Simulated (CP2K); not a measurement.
Runs of CP2K 2026.2 on W. Symmetry: Im-3m, No. 229, cubic system. The conventional cell has a = 3.165 Å, b = 3.165 Å, c = 3.165 Å, α = 90.00°, β = 90.00°, γ = 90.00°. W (site symmetry m-3m) is surrounded by 8 W at 2.74 Å. 

```tsv
level	potentials or basis	smearing	EPS_DEFAULT	NGRIDS	basis sets	potentials	points a segment of the path (NPOINTS)	gap on the mesh (eV)	pressure (GPa)
PBEsol	POTENTIAL_UZH W GTH-PBE-q14; TZVP-MOLOPT-PBE-GTH basis	fermi-dirac 0.0259 eV	1.0E-9	4	W TZVP-MOLOPT-PBE-GTH-q14	W GTH-PBE-q14 of POTENTIAL_UZH	6	none	(a)
LDA	GTH_POTENTIALS W GTH-PADE-q14; TZVP-MOLOPT-PBE-GTH basis	fermi-dirac 0.0259 eV	1.0E-9	5	W TZVP-MOLOPT-PBE-GTH-q14	W GTH-PADE-q14 of GTH_POTENTIALS	6	none	-67.8
r2SCAN	POTENTIAL_UZH W GTH-SCAN-q14; TZVP-MOLOPT-SCAN-GTH basis	fermi-dirac 0.1 eV	1.0E-9	5	W TZVP-MOLOPT-SCAN-GTH-q14	W GTH-SCAN-q14 of POTENTIAL_UZH	8	none	-4.1
TB-mBJ	POTENTIAL_UZH W GTH-PBE-q14; TZVP-MOLOPT-PBE-GTH basis	fermi-dirac 0.0259 eV	1.0E-10	4	W TZVP-MOLOPT-PBE-GTH-q14	W GTH-PBE-q14 of POTENTIAL_UZH	10	none	-
```

Alike in all rows: task band structure; no spin polarisation; cell as given; k mesh 12 × 12 × 12.

Q: Fill in the values left out.

A: (a) -3.2.

Caveats: spin-orbit coupling is left out, which moves the levels of the heavy elements; the basis of atomic orbitals isn't converged, which shifts pressures, moduli and gaps; the potentials were made for another functional, which shifts forces and pressure (some runs); the pressure on the cell as given is tens of GPa (some runs); the run breaks the cell's symmetry a little (some runs); this is a model potential without an energy functional, so only levels have meaning (some runs).

A k mesh can miss the band edges, and the runs leave out spin-orbit coupling on W.

A gap of «none» marks a metal or a gap under the smearing width.

Runs at the PBE level aren't shown here.

Wall times: PBEsol band structure, 75 s; LDA band structure, 78 s; r2SCAN band structure, 2 min; TB-mBJ band structure, 2.3 min. They ran on 2 threads of Arm Neoverse V2. Launch command: `OMP_NUM_THREADS=2 cp2k.psmp -i w_bands.inp -o w_bands.out`. Each time covers all that its run computed. The hosts were shared with other jobs, which can slow a run.
